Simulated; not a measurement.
AlHSO5: field gradients at two levels of theory

Cell: a Materials Project structure (computed, not necessarily an observed phase), atoms as given.

Space group C2/c (No. 15); a = 7.1572, b = 7.2549, c = 7.0754 Å, β = 119.00°.

```csv
site,Wyckoff,site symmetry,x,y,z
Al,4b,-1,0.5000,0.0000,0.0000
H,4e,2,0.5000,0.7806,0.2500
S,4e,2,0.5000,0.3691,0.2500
O7,8f,1,0.1873,0.9920,0.3495
O11,8f,1,0.5095,0.2510,0.0834
O15,4e,2,0.5000,0.9152,0.2500
```

One atom of each set is listed; the run and its k-mesh use a cell of 16 atoms with edges of 5.10, 5.10, 7.08 Å.

First run. All values are calculated (DFT, PBE, plane waves and PAW, scalar-relativistic, 420 eV cutoff, Γ-centred 5×5×4 k-points, Fermi–Dirac smearing 0.02 eV), not measured.

```json
{"site": "Al", "V_zz (10²¹ V/m²)": "-3.02", "η": "0.36"}
{"site": "H", "V_zz (10²¹ V/m²)": "3.94", "η": "0.11"}
{"site": "S", "V_zz (10²¹ V/m²)": "-1.29", "η": "0.96"}
{"site": "O7", "V_zz (10²¹ V/m²)": "14.88", "η": "0.11"}
{"site": "O11", "V_zz (10²¹ V/m²)": "14.71", "η": "0.09"}
{"site": "O15", "V_zz (10²¹ V/m²)": "-12.55", "η": "0.86"}
```

Second run. The same atoms and settings, except that the functional is r2SCAN and the cutoff is 500 eV.

**Question.** Given the first result, estimate the second.

**Answer.** 

```tsv
site	V_zz	η	change of V_zz
Al	-2.98	0.35	+0.04
H	3.85	0.12	-0.09
S	1.39	0.92	–
O7	15.29	0.10	+0.41
O11	15.07	0.08	+0.36
O15	-12.63	0.92	-0.08
```

The largest change of V_zz along a kept axis is on O7, from 14.88 to 15.29. In per cent, |V_zz| changes by -1 on Al, -2 on H, +1 to +3 on O (all sites that start above 0.5, bar those whose gradient vanishes or changes sign or whose main axis turns by over 40°). On S the largest principal value lies along another axis in the second run, so the two V_zz can't be compared directly.

For the first run: The largest force is 0.3 eV/Å, so the atoms aren't at the calculated equilibrium and relaxing them would move these values.
For the second run: At this cell the r2SCAN pressure is -5 GPa, so with r2SCAN the cell would shrink if it were relaxed. The entry's cell may itself be off. The largest force is 0.5 eV/Å, so the atoms aren't at the calculated equilibrium and relaxing them would move these values. With these PAW files V_zz is typically within 2 to 3 % of all-electron values, but misses above 10 % occur on Al.

Timing: of two timed runs behind this (inputs of 16 atoms), the shorter took 22 s of wall time and the longer 44 s, on one thread of Arm Neoverse V2. Launch command: `dft run input.yaml --threads 1 --pin off --max-ram 2560MiB --backend cpu --events-out ev --progress --plain --runs-dir out`. The hosts were shared, and the program was a development build.
